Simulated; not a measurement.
## Mechanical response of HgS (P3_221)

```xyz
6
Lattice="4.0361 0.0000 0.0000 -2.0180 3.4954 0.0000 0.0000 0.0000 9.2839" Properties=species:S:1:pos:R:3 pbc="T T T"
Hg    2.7790    0.0000    6.1893
Hg   -1.3895    2.4067    3.0946
Hg    0.6285    1.0886    0.0000
S     2.0881    0.0000    1.5473
S    -1.0440    1.8083    7.7366
S     0.9740    1.6870    4.6420
```

Unless marked otherwise, the numbers come from LDA, all-electron LAPW, scalar-relativistic. k mesh 6×6×2, strains of ±0.005, fixed occupations, basis error target 1 meV/atom. The cell was relaxed by PAW under this functional, which moved its volume by -7 % from the database entry's.

The cell is trigonal and carries a residual pressure of 0.10 GPa at this level. Each strain component that symmetry leaves independent is applied at ±0.005, the ions relax wherever a strain frees them, and the stress (tension positive, GPa) is read. Shears are engineering strains, γ = 2ε.

```csv
strain,size,σxx,σyy,σzz,σyz,σxz,σxy
xx,-0.005,-0.3905,-0.1885,-0.2714,0.0510,0.0000,0.0000
xx,+0.005,0.1812,-0.0081,0.0147,-0.0500,0.0000,0.0000
zz,-0.005,-0.2436,-0.2436,-0.4784,0.0000,0.0000,0.0000
zz,+0.005,0.0422,0.0422,0.2211,0.0000,0.0000,0.0000
yz,-0.005,-0.0456,-0.1473,-0.1251,-0.1146,0.0000,0.0000
yz,+0.005,-0.1466,-0.0463,-0.1251,0.1137,0.0000,0.0000
```

A central difference gives one constant, for example C11 ≈ (0.1812 − (-0.3905))/(0.01) = 57.2 GPa; the program then imposes the crystal's symmetry on the whole matrix.

Task: What are the independent elastic constants?

Result: C11 = 57.2, C12 = 18.0, C13 = 28.6, C14 = -10.1, C33 = 69.9, C44 = 22.8 GPa.

Task: Is the crystal stable against homogeneous strain?

Result: The least eigenvalue of the 6×6 matrix is 11.0 GPa, so yes.

Task: What moduli does a random aggregate of grains have?

Result: Voigt and Reuss bounds: B from 36.0 to 37.2 and G from 16.3 to 20.3 GPa; their means are B = 36.6 and G = 18.3 GPa. Then E = 9BG/(3B + G) = 47.0 GPa, ν = (3B − 2G)/(6B + 2G) = 0.286 and B/G = 2.00, on the ductile side of Pugh's 1.75 (a rule of thumb, made for metals; it doesn't predict ductility here).

Task: With the density of 8.849 g/cm³, how fast does sound travel, and what Debye temperature follows?

Result: 

| direction | slow (m/s) | middle (m/s) | fast (m/s) |
| --- | --- | --- | --- |
| x | 1113 | 1884 | 2542 |
| y | 1487 | 1507 | 2602 |
| z | 1606 | 1606 | 2812 |

The mean of v⁻³ over directions and branches gives v_m = 1567 m/s and θ_D = (ħ/k_B) v_m (6π²n)^(1/3) = 167 K, n being atoms per volume. Young's modulus spans 30 to 72 GPa over directions, and the universal anisotropy index is 1.28.

Task: How far do the constants move if PAW replaces LAPW in the same cell?

Result: 

```tsv
constant	LAPW (GPa)	PAW (GPa)	difference
C11	57.2	57.0	-0.2
C12	18.0	18.0	0.0
C13	28.6	28.6	0.0
C14	-10.1	-10.1	0.0
C33	69.9	69.8	-0.1
C44	22.8	22.7	-0.1
```

Keep in mind: no spin-orbit coupling on heavy atoms; constants at zero field, no piezoelectric stiffening; the frozen-core PAW files of the compared runs were fitted under PBE, their cores solved anew for this functional.

Cost: of two timed runs behind this (LDA elastic-constant; inputs of 6 atoms), the shorter took 2.1 min of wall time and the longer 32 min, on 2 threads of Intel Xeon Platinum 8488C (Sapphire Rapids). Launch command: `dft run input.yaml --threads 2 --pin off --max-ram 6144MiB --backend cpu --events-out ev --progress --plain --runs-dir out`. The hosts were shared, and the program was a development build.
